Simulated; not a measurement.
Here is a calculation.

input.yaml

```yaml
crystal:
  lattice:
    - [0.0, 3.427, 3.427]
    - [3.427, 0.0, 3.427]
    - [3.427, 3.427, 0.0]
  atoms:
    - { symbol: Rb, position: [0.0, 0.0, 0.0] }
    - { symbol: Br, position: [0.5, 0.5, 0.5] }
kpoints:
  mp_grid: { grid: [7, 7, 7] }
  band_path:
    path:
      - [0.0, 0.0, 0.0]
      - [0.5, 0.0, 0.5]
      - [0.5, 0.25, 0.75]
      - [0.375, 0.375, 0.75]
      - [0.0, 0.0, 0.0]
      - [0.5, 0.5, 0.5]
      - [0.625, 0.25, 0.625]
      - [0.5, 0.25, 0.75]
    npoints: 6
scf:
  occupations: { method: fermi_dirac, width: 0.05 }
hamiltonian:
  xc: r2scan
  pseudopotentials: { kind: all_electron, lapw: { basis_error: 0.001 } }
output:
  forces: true
  stress: true
  eigenvalues: true
```

Potentials or basis: all-electron LAPW, scalar-relativistic.

Run with:

```console
$ dft run input.yaml --threads 1 --pin off --max-ram 3072MiB --backend cpu --events-out ev --progress --plain --runs-dir out
```

**Question.** Estimate the band gap along the path.

**Answer.** 4.97 eV, direct.

**Question.** Predict the pressure.

**Answer.** 0.5 GPa.

**Question.** What does it give for the band gap on the k mesh?

**Answer.** 4.97 eV, direct.

Levels at the corners of the path, in eV from the valence-band top:
```csv
point,band 20,band 21,band 22,band 23,band 24,band 25,band 26,band 27,band 28,band 29
Γ,-8.70,-8.70,0.00,0.00,0.00,4.97,7.88,7.88,7.88,8.95
X,-8.77,-8.77,-0.48,-0.16,-0.16,6.06,7.95,9.72,10.05,10.35
W,-8.82,-8.68,-0.48,-0.35,-0.35,7.57,7.57,9.14,9.44,11.65
K,-8.74,-8.72,-0.48,-0.42,-0.26,6.82,8.67,8.96,9.71,10.76
Γ,-8.70,-8.70,0.00,0.00,0.00,4.97,7.88,7.88,7.88,8.95
L,-8.70,-8.64,-0.97,-0.35,-0.35,7.29,8.28,10.22,10.22,10.85
U,-8.74,-8.72,-0.48,-0.42,-0.26,6.82,8.67,8.96,9.71,10.76
W,-8.82,-8.68,-0.48,-0.35,-0.35,7.57,7.57,9.14,9.44,11.65
```

r2SCAN opens gaps a little over a GGA but as a rule still falls short of measured ones.

Run time: a run of the r2SCAN band structure behind this (2 atoms in its input) needed 9.8 s of wall time on one thread of Arm Neoverse V1, with a peak memory of 0.3 GiB. The host was shared, and the program was a development build.
